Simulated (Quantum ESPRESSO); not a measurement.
# AlAs (F-43m) in Quantum ESPRESSO: further runs, part 2 of 3

Quantum ESPRESSO 7.5. The steps go on from the part before.

## (3) Phonons, PBE

Input file pw.in:

```
&CONTROL
  calculation = 'scf'
  prefix = 'pwscf'
  outdir = './tmp'
  pseudo_dir = './pseudo'
  tprnfor = .true.
  tstress = .true.
  disk_io = 'low'
/
&SYSTEM
  ibrav = 0
  nat = 2
  ntyp = 2
  ecutwfc = 75
  nbnd = 14
  occupations = 'smearing'
  smearing = 'fd'
  degauss = 0.00367493
/
&ELECTRONS
  conv_thr = 4d-10
  electron_maxstep = 120
  mixing_beta = 0.5
/
ATOMIC_SPECIES
As    74.9216 As_ONCV_PBE-1.2.upf
Al    26.9815 Al_ONCV_PBE-1.2.upf
CELL_PARAMETERS angstrom
   0.0000000000    2.8304000000    2.8304000000
   2.8304000000    0.0000000000    2.8304000000
   2.8304000000    2.8304000000    0.0000000000
ATOMIC_POSITIONS crystal
As     0.7500000000    0.7500000000    0.7500000000
Al     0.0000000000    0.0000000000    0.0000000000
K_POINTS automatic
6 6 6 1 1 1
```

Input file relax.in:

```
&CONTROL
  calculation = 'vc-relax'
  prefix = 'pwscf'
  outdir = './tmp'
  pseudo_dir = './pseudo'
  tprnfor = .true.
  tstress = .true.
  disk_io = 'low'
  nstep = 40
  forc_conv_thr = 0.0001
  etot_conv_thr = 1d-06
/
&SYSTEM
  ibrav = 0
  nat = 2
  ntyp = 2
  ecutwfc = 75
  nbnd = 14
  occupations = 'smearing'
  smearing = 'fd'
  degauss = 0.00367493
/
&ELECTRONS
  conv_thr = 4d-10
  electron_maxstep = 120
  mixing_beta = 0.5
/
&IONS
  ion_dynamics = 'bfgs'
/
&CELL
  cell_dynamics = 'bfgs'
  press = 0
  press_conv_thr = 0.2
/
ATOMIC_SPECIES
As    74.9216 As_ONCV_PBE-1.2.upf
Al    26.9815 Al_ONCV_PBE-1.2.upf
CELL_PARAMETERS angstrom
   0.0000000000    2.8304000000    2.8304000000
   2.8304000000    0.0000000000    2.8304000000
   2.8304000000    2.8304000000    0.0000000000
ATOMIC_POSITIONS crystal
As     0.7500000000    0.7500000000    0.7500000000
Al     0.0000000000    0.0000000000    0.0000000000
K_POINTS automatic
6 6 6 1 1 1
```

Input file scf2.in:

```
&CONTROL
  calculation = 'scf'
  prefix = 'pwscf'
  outdir = './tmp'
  pseudo_dir = './pseudo'
  tprnfor = .true.
  tstress = .true.
  disk_io = 'low'
/
&SYSTEM
  ibrav = 0
  nat = 2
  ntyp = 2
  ecutwfc = 75
  nbnd = 14
  occupations = 'fixed'
/
&ELECTRONS
  conv_thr = 1d-13
  electron_maxstep = 120
  mixing_beta = 0.5
  startingpot = 'file'
  startingwfc = 'file'
/
ATOMIC_SPECIES
As    74.9216 As_ONCV_PBE-1.2.upf
Al    26.9815 Al_ONCV_PBE-1.2.upf
CELL_PARAMETERS angstrom
   0.0000000000    2.8644813329    2.8644813329
   2.8644813329    0.0000000000    2.8644813329
   2.8644813329    2.8644813329    0.0000000000
ATOMIC_POSITIONS crystal
As     0.7500000000    0.7500000000    0.7500000000
Al     0.0000000000    0.0000000000    0.0000000000
K_POINTS automatic
6 6 6 1 1 1
```

Input file ph.in:

```
phonons of AlAs
&INPUTPH
  prefix = 'pwscf'
  outdir = './tmp'
  tr2_ph = 1d-16
  fildyn = 'dyn'
  niter_ph = 60
  alpha_mix(1) = 0.7
  epsil = .true.
/
0.0000000000 0.0000000000 0.0000000000
```

Input file dynmat.in:

```
&INPUT
  fildyn = 'dyn'
  asr = 'crystal'
  lperm = .true.
  filout = 'dynmat.disp'
  fileig = 'dynmat.eig'
/
```

Input file dynmat_lo.in:

```
&INPUT
  fildyn = 'dyn'
  asr = 'crystal'
  filout = 'dynmat_lo.disp'
  fileig = 'dynmat_lo.eig'
  q(1) = 0
  q(2) = 0
  q(3) = 1
/
```

Potentials or basis: SG15 PBE 1.2.

On the command line:

```bash
$ OMP_NUM_THREADS=1 pw.x -in pw.in > pw.out
$ OMP_NUM_THREADS=1 pw.x -in relax.in > relax.out
$ OMP_NUM_THREADS=1 pw.x -in scf2.in > scf2.out
$ OMP_NUM_THREADS=1 ph.x -in ph.in > ph.out
$ OMP_NUM_THREADS=1 dynmat.x -in dynmat.in > dynmat.out
$ OMP_NUM_THREADS=1 dynmat.x -in dynmat_lo.in > dynmat_lo.out
```

pw.out:

```text
This program is part of the open-source Quantum ESPRESSO suite
     for quantum simulation of materials; please cite
[... 9 lines left out ...]
     --------------------
     sticks:   dense  smooth     PW     G-vecs:    dense   smooth      PW
     Sum        1177    1177    361                26813    26813    4477

     Using Slab Decomposition

     bravais-lattice index     =            0
     lattice parameter (alat)  =       7.5642  a.u.
     unit-cell volume          =     306.0343 (a.u.)^3
     number of atoms/cell      =            2
     number of atomic types    =            2
     number of electrons       =        16.00
     number of Kohn-Sham states=           14
     kinetic-energy cutoff     =      75.0000  Ry
     charge density cutoff     =     300.0000  Ry
     scf convergence threshold =      4.0E-10
     mixing beta               =       0.5000
     number of iterations used =            8  plain     mixing
     Exchange-correlation= PBE
                           (   1   4   3   4   0   0   0)

     celldm(1)=   7.564177  celldm(2)=   0.000000  celldm(3)=   0.000000
     celldm(4)=   0.000000  celldm(5)=   0.000000  celldm(6)=   0.000000

     crystal axes: (cart. coord. in units of alat)
               a(1) = (   0.000000   0.707107   0.707107 )
               a(2) = (   0.707107   0.000000   0.707107 )
               a(3) = (   0.707107   0.707107   0.000000 )

     reciprocal axes: (cart. coord. in units 2 pi/alat)
               b(1) = ( -0.707107  0.707107  0.707107 )
               b(2) = (  0.707107 -0.707107  0.707107 )
               b(3) = (  0.707107  0.707107 -0.707107 )

     PseudoPot. # 1 for As read from file:
     As_ONCV_PBE-1.2.upf
     Pseudo is Norm-conserving, Zval =  5.0
     Generated using ONCVPSP code by D. R. Hamann
     Using radial grid of  602 points,  6 beta functions with:
                l(1) =   0
                l(2) =   0
                l(3) =   1
                l(4) =   1
                l(5) =   2
                l(6) =   2

     PseudoPot. # 2 for Al read from file:
     Al_ONCV_PBE-1.2.upf
     Pseudo is Norm-conserving, Zval = 11.0
     Generated using ONCVPSP code by D. R. Hamann
     Using radial grid of  602 points,  4 beta functions with:
                l(1) =   0
                l(2) =   0
                l(3) =   1
                l(4) =   1

     atomic species   valence    mass     pseudopotential
     As                5.00    74.92160     As( 1.00)
     Al               11.00    26.98150     Al( 1.00)

     24 Sym. Ops. (no inversion) found

   Cartesian axes

     site n.     atom                  positions (alat units)
         1        As     tau(   1) = (   1.0606602   1.0606602   1.0606602  )
         2        Al     tau(   2) = (   0.0000000   0.0000000   0.0000000  )

     number of k points=    28  Fermi-Dirac smearing, width (Ry)=  0.0037
                       cart. coord. in units 2pi/alat
        k(    1) = (   0.0589256   0.0589256   0.0589256), wk =   0.0185185
        k(    2) = (   0.1767767   0.1767767  -0.0589256), wk =   0.0555556
        k(    3) = (   0.2946278   0.2946278  -0.1767767), wk =   0.0555556
        k(    4) = (  -0.2946278  -0.2946278   0.4124790), wk =   0.0555556
        k(    5) = (  -0.1767767  -0.1767767   0.2946278), wk =   0.0555556
        k(    6) = (  -0.0589256  -0.0589256   0.1767767), wk =   0.0555556
[... 20 lines left out ...]
        k(   27) = (   0.2946278   0.2946278   0.2946278), wk =   0.0185185
        k(   28) = (  -0.2946278  -0.2946278   0.8838835), wk =   0.0555556

     Dense  grid:    26813 G-vectors     FFT dimensions: (  45,  45,  45)

     Initial potential from superposition of free atoms

     starting charge      15.8865, renormalised to      16.0000
     Starting wfcs are random

     Self-consistent Calculation

     iteration #  1     ecut=    75.00 Ry     beta= 0.50
     Davidson diagonalization with overlap
     ethr =  1.00E-02,  avg # of iterations =  8.0

     Threshold (ethr) on eigenvalues was too large:
     Diagonalizing with lowered threshold

     Davidson diagonalization with overlap
     ethr =  5.39E-04,  avg # of iterations =  1.5

     total energy              =    -151.15198508 Ry
     estimated scf accuracy    <       0.08261969 Ry

     iteration #  2     ecut=    75.00 Ry     beta= 0.50
     Davidson diagonalization with overlap
     ethr =  5.16E-04,  avg # of iterations =  2.0
[... 36 lines left out ...]
     total energy              =    -151.16389336 Ry
     estimated scf accuracy    <          2.2E-09 Ry

     iteration #  8     ecut=    75.00 Ry     beta= 0.50
     Davidson diagonalization with overlap
     ethr =  1.35E-11,  avg # of iterations =  2.0

     End of self-consistent calculation

          k = 0.0589 0.0589 0.0589 (  3380 PWs)   bands (ev):

   -96.9310 -58.4213 -58.4213 -58.4213  -5.8256   5.1831   5.8898   5.8898
     8.5284  10.3663  10.3849  10.3849  14.6871  14.6871

          k = 0.1768 0.1768-0.0589 (  3361 PWs)   bands (ev):

   -96.9310 -58.4214 -58.4213 -58.4213  -5.4759   3.3475   5.0547   5.7620
     9.1569  10.6453  10.6677  11.7489  13.5902  14.6810

          k = 0.2946 0.2946-0.1768 (  3357 PWs)   bands (ev):

   -96.9310 -58.4215 -58.4213 -58.4213  -4.7764   1.2011   4.6376   5.3052
     8.7297  10.7617  10.8594  13.4866  14.6612  15.5201

          k =-0.2946-0.2946 0.4125 (  3357 PWs)   bands (ev):

   -96.9310 -58.4216 -58.4213 -58.4213  -4.4464   0.4787   4.6752   5.0091
     8.5786  10.4517  10.9455  13.9760  15.8283  17.4698

          k =-0.1768-0.1768 0.2946 (  3365 PWs)   bands (ev):
[... 6 lines left out ...]
   -96.9310 -58.4213 -58.4213 -58.4213  -5.6463   4.1882   5.4734   5.5760
     9.2505   9.8931  11.0402  11.1812  13.5046  15.0260

          k = 0.2946 0.0589 0.0589 (  3377 PWs)   bands (ev):

   -96.9310 -58.4214 -58.4213 -58.4213  -5.3036   3.1096   4.9000   4.9160
     9.0934  10.0648  11.7597  12.0581  13.4305  15.6918

          k = 0.4125 0.1768-0.0589 (  3362 PWs)   bands (ev):

   -96.9310 -58.4215 -58.4214 -58.4213  -4.7211   1.7236   3.8422   4.6056
     9.1381  10.3889  11.4458  12.9608  15.1064  17.0444

          k =-0.1768-0.4125 0.5303 (  3349 PWs)   bands (ev):

   -96.9310 -58.4215 -58.4214 -58.4214  -4.2153   0.7306   3.2616   4.4247
     9.2303  10.7055  12.5872  13.1095  14.9472  17.0583

          k =-0.0589-0.2946 0.4125 (  3365 PWs)   bands (ev):

   -96.9310 -58.4215 -58.4214 -58.4213  -4.5147   1.2946   3.2755   4.8203
     9.7253  10.5437  11.9221  12.6795  14.5969  16.3614

          k = 0.0589-0.1768 0.2946 (  3369 PWs)   bands (ev):

   -96.9310 -58.4214 -58.4213 -58.4213  -5.1529   2.4816   4.4355   5.3191
     9.5193  10.2628  11.5915  11.7371  13.8251  15.6885

          k = 0.5303 0.0589 0.0589 (  3366 PWs)   bands (ev):

   -96.9310 -58.4215 -58.4214 -58.4214  -4.3353   1.2026   3.7869   4.0455
     7.9339   8.9376  14.1628  14.4759  16.3873  17.8002

          k =-0.0589-0.5303 0.6482 (  3347 PWs)   bands (ev):

   -96.9310 -58.4215 -58.4214 -58.4214  -3.9572   0.7464   3.0517   3.7266
     8.3529   9.6823  13.7010  15.1740  15.8997  17.7389

          k = 0.0589-0.4125 0.5303 (  3339 PWs)   bands (ev):

   -96.9310 -58.4215 -58.4214 -58.4214  -4.0602   0.8729   2.5971   4.1960
     9.0256  11.6822  12.7071  13.5397  14.1683  16.0909

          k = 0.1768-0.2946 0.4125 (  3353 PWs)   bands (ev):

   -96.9310 -58.4215 -58.4214 -58.4213  -4.4812   0.8148   4.0340   4.8846
     9.1917  10.3002  11.5791  13.3402  15.3640  16.5456

          k =-0.6482 0.0589 0.0589 (  3342 PWs)   bands (ev):

   -96.9310 -58.4216 -58.4214 -58.4214  -3.9733   0.6473   3.5429   3.8555
     7.6417   8.6109  15.5506  15.6401  17.0853  18.0445

          k =-0.5303 0.1768-0.0589 (  3358 PWs)   bands (ev):

   -96.9310 -58.4215 -58.4214 -58.4214  -4.2697   1.1164   3.3506   4.0216
     8.6374   9.9473  12.4653  14.3355  16.2859  17.3933

          k =-0.4125 0.0589 0.0589 (  3367 PWs)   bands (ev):

   -96.9310 -58.4215 -58.4214 -58.4214  -4.8375   2.0834   4.2567   4.4112
     8.4505   9.5710  12.7549  13.2321  14.8136  16.6464

          k = 0.1768 0.1768 0.1768 (  3371 PWs)   bands (ev):

   -96.9310 -58.4214 -58.4213 -58.4213  -5.3167   2.5780   5.4855   5.4855
     8.5702  10.8759  10.8759  12.4102  14.3200  14.3201

          k = 0.2946 0.2946 0.0589 (  3371 PWs)   bands (ev):
[... 21 lines left out ...]
   -96.9310 -58.4215 -58.4214 -58.4214  -4.1644   0.9828   2.8967   4.0421
     9.8540  10.6713  11.5815  14.2023  14.7612  16.5896

          k =-0.0589-0.2946 0.6482 (  3345 PWs)   bands (ev):

   -96.9310 -58.4215 -58.4214 -58.4214  -3.9409   0.8630   2.7207   3.4823
     9.6653  11.1463  11.8784  13.2852  15.8104  17.8240

          k =-0.7660 0.1768 0.1768 (  3339 PWs)   bands (ev):

   -96.9310 -58.4215 -58.4214 -58.4214  -3.9890   0.7981   2.6354   4.1815
     8.2377  10.9671  13.7265  13.9008  15.2693  16.0829

          k = 0.2946 0.2946 0.2946 (  3368 PWs)   bands (ev):

   -96.9310 -58.4215 -58.4213 -58.4213  -4.6149   0.6871   5.1799   5.1799
     8.1565  10.7047  10.7047  13.7281  16.2785  16.2869

          k =-0.2946-0.2946 0.8839 (  3343 PWs)   bands (ev):

   -96.9310 -58.4215 -58.4214 -58.4213  -4.3261   0.6252   3.6700   4.8473
     9.0311  10.7323  11.5470  14.1268  15.3791  15.8201

     the Fermi energy is     6.7586 ev

!    total energy              =    -151.16389336 Ry
     estimated scf accuracy    <          3.6E-11 Ry
     smearing contrib. (-TS)   =      -0.00000000 Ry
     internal energy E=F+TS    =    -151.16389336 Ry

     The total energy is F=E-TS. E is the sum of the following terms:
     one-electron contribution =    -108.26182849 Ry
     hartree contribution      =      46.75769184 Ry
     xc contribution           =     -18.83829207 Ry
     ewald contribution        =     -70.82146464 Ry

     convergence has been achieved in   8 iterations

     Forces acting on atoms (cartesian axes, Ry/au):

     atom    1 type  1   force =     0.00000000   -0.00000000   -0.00000000
     atom    2 type  2   force =    -0.00000000    0.00000000    0.00000000

     Total force =     0.000000     Total SCF correction =     0.000000

     Computing stress (Cartesian axis) and pressure

          total   stress  (Ry/bohr**3)                   (kbar)     P=       26.22
   0.00017827   0.00000000   0.00000000           26.22        0.00        0.00
   0.00000000   0.00017827   0.00000000            0.00       26.22        0.00
   0.00000000   0.00000000   0.00017827            0.00        0.00       26.22

=------------------------------------------------------------------------------=
   JOB DONE.
=------------------------------------------------------------------------------=
```

What came out:

```
Free energy                                             : -2056.7031 eV
Relaxed volume                                          : 23.50 Å³/atom
Relaxed cell                                            : a = 4.051 Å, b = 4.051 Å, c = 4.051 Å, α = 60.00°, β = 60.00°, γ = 60.00°
Space group after relaxing (to 0.05 Å)                  : F-43m (No. 216)
Pressure after relaxing                                 : 0.0 GPa
Electronic dielectric tensor (diagonal)                 : 9.67
Born charges (mean of the diagonal)                     : As -2.15; Al +2.14 e
Highest phonon frequency at Γ, LO-TO splitting left out : 347 cm⁻¹
Static dielectric tensor (diagonal)                     : 11.69
```

Step by step:
```tsv
step	energy change (eV)	largest force (eV/Å)	pressure (GPa)	volume (Å³)
1	0.0000	0.0000	2.62	45.35
2	-0.0080	0.0000	1.60	45.96
3	-0.0125	0.0000	0.55	46.63
4	-0.0132	0.0000	0.02	46.99
5	-0.0132	0.0000	0.00	47.01
```

Final structure:
```
CELL_PARAMETERS angstrom
0.00000 2.86448 2.86448
2.86448 0.00000 2.86448
2.86448 2.86448 0.00000
ATOMIC_POSITIONS crystal
As 0.75000 0.75000 0.75000
Al 0.00000 0.00000 0.00000
```

Levels at points of the mesh, in eV from the valence-band top:
```tsv
k point	band 5	band 6	band 7	band 8	band 9	band 10	band 11	band 12	band 13
(0.08, 0.08, 0.08)	-11.53	-0.72	0.00	0.00	2.38	4.40	4.43	4.43	8.73
```

Phonon frequencies in cm⁻¹ (negative: imaginary):
| q point | frequencies |
| --- | --- |
| (0.000, 0.000, 0.000) | -6 -6 -6 347 347 347 |

Electronic dielectric tensor:
```
9.67 0.00 0.00
0.00 9.67 0.00
0.00 0.00 9.67
```

Born effective charge tensors (e):
atom 1, As
```
-2.15  0.00  0.00
 0.00 -2.15  0.00
 0.00  0.00 -2.15
```
atom 2, Al
```
2.14 0.00 0.00
0.00 2.14 0.00
0.00 0.00 2.14
```

Optical modes at Γ, degenerate ones joined, polar ones without the macroscopic field:
| cm⁻¹ | components | symmetry | active in | IR intensity, summed ((D/Å)²/amu) |
| --- | --- | --- | --- | --- |
| 347 | 3 | T2 | IR and Raman | 16.05 |

Zone-centre frequencies without and with the macroscopic field along z (cm⁻¹):
```
                optical modes in rising order
       without                    347 347 347
with the field                    347 347 381
```

Static dielectric tensor, electrons and zone-centre modes:
```
11.69  0.00  0.00
 0.00 11.69  0.00
 0.00  0.00 11.69
```

(Part 2 of 3 ends here.)
